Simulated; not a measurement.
Theory: DFT PBE, scalar-relativistic, plane waves, PAW. Settings: cutoff 420 eV, Γ-centred meshes spaced at most about 0.3 Å⁻¹, and about 0.25 Å⁻¹ or finer for metals (2π included), Gaussian smearing. Spin is collinear.

Temperature and zero-point effects are left out.

**Question.** Order these relaxed structures of MnSe by energy, lowest first, with the energy over the lowest of them.
A.
(opposed moments near 4.1 μB)
Space group P6_3mc (No. 186). a = 4.172 Å, b = 4.172 Å, c = 6.643 Å, α = 90.00°, β = 90.00°, γ = 120.00°
| atom | site | symmetry | x | y | z |
| --- | --- | --- | --- | --- | --- |
| Mn | 2b | 3m. | 0.6667 | 0.3333 | 0.5014 |
| Se | 2b | 3m. | 0.6667 | 0.3333 | 0.8746 |

B.
(parallel moments up to 3.2 μB, with smaller opposite ones on Se)
Space group Pm-3m (No. 221). a = 3.160 Å, b = 3.160 Å, c = 3.160 Å, α = 90.00°, β = 90.00°, γ = 90.00°
```json
{"atom": "Mn", "site": "1a", "symmetry": "m-3m", "x": "0.0000", "y": "0.0000", "z": "0.0000"}
{"atom": "Se", "site": "1b", "symmetry": "m-3m", "x": "0.5000", "y": "0.5000", "z": "0.5000"}
```

**Answer.** A (0 meV/atom), B (453 meV/atom). Forms: A wurtzite type, P6_3mc; B caesium chloride type, Pm-3m. Counting Se atoms around Mn (those within 1.25 times the shortest such distance or 1.15 times the sum of covalent radii): A has Mn 4; B has Mn 8. Origin: A, reached from a Materials Project cell; B, invented.

No Hubbard U is applied to the 3d shell of Mn. The magnetic state reached may not be the lowest. Cells relaxed within their symmetry can be saddle points. Some candidate types were left out of the draw beforehand, so a known form may be missing.
